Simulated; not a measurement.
## Li₆TeO₆, one structure, two calculations

Cell: a Materials Project structure (computed, not necessarily an observed phase) whose atoms were relaxed with PBE, the cell held.

```cif
data_Li6TeO6
_symmetry_space_group_name_H-M 'R-3:H'
_symmetry_Int_Tables_number 148
_cell_length_a 7.8576
_cell_length_b 7.8576
_cell_length_c 6.9297
_cell_angle_alpha 90.000
_cell_angle_beta 90.000
_cell_angle_gamma 120.000
loop_
_atom_site_label
_atom_site_type_symbol
_atom_site_symmetry_multiplicity
_atom_site_Wyckoff_symbol
_atom_site_fract_x
_atom_site_fract_y
_atom_site_fract_z
Li Li 18 f 0.0318 0.2652 0.6741
Te Te 3 a 0.0000 0.0000 0.0000
O O 18 f 0.2727 0.4409 0.5040
```

One atom of each set is listed; the run and its k-mesh use a cell of 13 atoms with edges of 5.09, 5.09, 5.09 Å.

First run. Computed with an electronic-structure code: DFT, PBE, plane waves and PAW, scalar-relativistic, 420 eV cutoff, Γ-centred 4×4×4 k-points, Fermi–Dirac smearing 0.02 eV.

```csv
site,V_zz (10²¹ V/m²),η
Li,-0.16,0.37
Te,0.64,0.00
O,10.61,0.10
```

Second run. The same atoms and settings, except that the functional is r2SCAN and the cutoff is 500 eV.

**Question.** Given the first result, estimate the second.

**Answer.** 

```
site   V_zz     η  change of V_zz
  Li  -0.16  0.38            0.00
  Te   0.76  0.00           +0.12
   O  10.90  0.11           +0.29
```

The largest change of V_zz is on O, from 10.61 to 10.90. In per cent, |V_zz| changes by +19 on Te, +3 on O (all sites that start above 0.5).

Without spin–orbit coupling the gradients at and beside Te can be off by some per cent, at some sites by more. With these PAW files V_zz is typically within 2 to 3 % of all-electron values, but misses above 10 % occur on Li.
For the second run: The largest force is 0.5 eV/Å, so the atoms aren't at the calculated equilibrium and relaxing them would move these values.

Of two timed runs behind this (inputs of 13 atoms), the shorter took 24 s of wall time and the longer 27 s, on one thread of Arm Neoverse V1. Launch command: `dft run input.yaml --threads 1 --pin off --max-ram 2560MiB --backend cpu --events-out ev --progress --plain --runs-dir out`. The hosts were shared, and the program was a development build.
